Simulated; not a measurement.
# AlRu: a single-point run

Wanted: a converged single-point run for AlRu, and a check of what comes out.

Computed with an electronic-structure code (DFT, PBE, PAW with the program's default frozen-core files, scalar-relativistic, unless a step's input says otherwise).

### Step 1. Starting point

Symmetry: Pm-3m, No. 221, cubic system. The conventional cell has a = 2.992 Å, b = 2.992 Å, c = 2.992 Å, α = 90.00°, β = 90.00°, γ = 90.00°. Al (site symmetry m-3m) has 8 Ru at 2.59 Å in its first shell of neighbours. Ru (site symmetry m-3m) is surrounded by 8 Al at 2.59 Å.

Coordinates:

```xyz
2
Lattice="2.9916 0.0000 0.0000 0.0000 2.9916 0.0000 0.0000 0.0000 2.9916" Properties=species:S:1:pos:R:3 pbc="T T T"
Al    0.0000    0.0000    0.0000
Ru    1.4958    1.4958    1.4958
```

### Step 2. The run

File input.yaml:

```yaml
crystal:
  lattice:
    - [2.9916, 0.0, 0.0]
    - [0.0, 2.9916, 0.0]
    - [0.0, 0.0, 2.9916]
  atoms:
    - { symbol: Xx, position: [0.0, 0.0, 0.0] }
    - { symbol: Ru, position: [0.5, 0.5, 0.5] }
kpoints:
  mp_grid: { grid: [12, 12, 12] }
scf:
  occupations: { method: fermi_dirac, width: 0.05 }
  max_iter: 100
hamiltonian:
  xc: pbe
  pseudopotentials: { kind: paw }
output:
  forces: true
  stress: true
  eigenvalues: true
  efg: { contact_densities: true }
basis:
  ecutwfc: 500
```

Started as:

```bash
> dft run input.yaml --threads 1 --pin off --max-ram 2048MiB --backend cpu --events-out ev --progress --plain --runs-dir out
```

What happens when this is run?

The program refused the input before any cycle. The line that matters: «line 7 column 17: `Xx` is not an element symbol (H … Og, case-exact)»

The element symbol can't be resolved, so no basis or potential can be found for that atom.

Remedy: mend the symbol.
